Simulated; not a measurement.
A run of the program:

File input.yaml:

```yaml
crystal:
  lattice:
    - [3.5613831954, 0.0, 0.0]
    - [-1.7806915977, 3.0842483198, 0.0]
    - [0.0, 0.0, 38.99026814]
  atoms:
    - { symbol: Te, position: [0.3333333333, 0.6666666667, 0.32822317] }
    - { symbol: Te, position: [0.3333333333, 0.6666666667, 0.95181809] }
    - { symbol: Te, position: [0.6666666667, 0.3333333333, 0.14008092] }
    - { symbol: Te, position: [0.6666666667, 0.3333333333, 0.76363067] }
    - { symbol: Te, position: [0.6666666667, 0.3333333333, 0.04818191] }
    - { symbol: Te, position: [0.6666666667, 0.3333333333, 0.67177683] }
    - { symbol: Te, position: [0.3333333333, 0.6666666667, 0.23636933] }
    - { symbol: Te, position: [0.3333333333, 0.6666666667, 0.85991908] }
    - { symbol: Mo, position: [0.6666666667, 0.3333333333, 0.282338] }
    - { symbol: Mo, position: [0.6666666667, 0.3333333333, 0.90585884] }
    - { symbol: Mo, position: [0.3333333333, 0.6666666667, 0.09414116] }
    - { symbol: Mo, position: [0.3333333333, 0.6666666667, 0.717662] }
hamiltonian:
  xc: pbesol
  pseudopotentials: { kind: paw }
  dispersion: d4
kpoints:
  mp_grid: { grid: [9, 9, 1] }
scf:
  occupations: { method: fermi_dirac, width: 0.05 }
output:
  forces: true
  stress: true
  eigenvalues: true
relax:
  f_tol: 0.01
  max_steps: 40
  cell: { stress_tol: 0.05 }
```

Potentials or basis: built-in PAW.

Launch:

```sh
$ dft run input.yaml --threads 4 --pin off --max-ram 11264MiB --backend cpu --events-out ev --progress --plain --runs-dir out
```

Hardware: 4 threads of Arm Neoverse V1, with other jobs on the host.

**Question.** How long does it take, and how much memory?

**Answer.** Run time: 8.6 min on 4 threads of Arm Neoverse V1, with other jobs on the host, peak memory 1.5 GiB. Counts: scf iterations 367, plane waves 5485, k points 12, bands 111, ion steps 35.
